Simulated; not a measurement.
# Energy landscape near a Sn$_{2}$Ir structure

All numbers below come from an electronic-structure code, DFT PBE, scalar-relativistic, plane waves, PAW.

Plane waves to 420 eV, a k mesh through Γ of 12×12×12 on the computed 3-atom cell and Gaussian smearing (0.10 eV); no spin polarisation.

Reference cell:

```
CELL_PARAMETERS angstrom
0.00000 3.16900 3.16900
3.16900 0.00000 3.16900
3.16900 3.16900 0.00000
ATOMIC_POSITIONS crystal
Sn 0.25000 0.25000 0.25000
Sn 0.75000 0.75000 0.75000
Ir 0.00000 0.00000 0.00000
```

Each variant moves atoms of this cell by the vectors given, if any (Å), and then applies a symmetric strain (tensor components, Cartesian axes). The reference cell isn't relaxed at this level. Energies are per atom at zero smearing, counted from the lowest variant. Pressure is positive in compression.

1. strain (xx yy zz yz xz xy, %) 0.82 0.82 0.82 0.00 0.00 0.00
2. strain (xx yy zz yz xz xy, %) -1.69 -1.69 -1.69 0.00 0.00 0.00
3. strain (xx yy zz yz xz xy, %) 2.00 2.00 2.00 0.00 0.00 0.00
4. strain (xx yy zz yz xz xy, %) 2.18 2.18 2.18 0.00 0.00 0.00

| variant | ΔE (meV/atom) | P (GPa) | largest force (eV/Å) | gap on mesh (eV) | space group |
| --- | --- | --- | --- | --- | --- |
| 1 | ? | ? | ? | ? | ? |
| 2 | 77.4 | 13.69 | 0.00 | 0 | Fm-3m |
| 3 | 0.0 | -1.46 | 0.00 | 0 | Fm-3m |
| 4 | 1.3 | -1.99 | 0.00 | 0 | Fm-3m |

Q: Give the withheld rows.

A:
```csv
variant,ΔE (meV/atom),P (GPa),largest force (eV/Å),gap on mesh (eV),space group
1,2.2,2.47,0.00,0,Fm-3m
```

Spin-orbit coupling is left out, which matters for the bands of heavy elements.

Cost: 4 timed runs behind this (PBE single point; inputs of 3 atoms) needed 6.3 to 8.8 s of wall time each, on one thread (processor not recorded). The program was a development build.
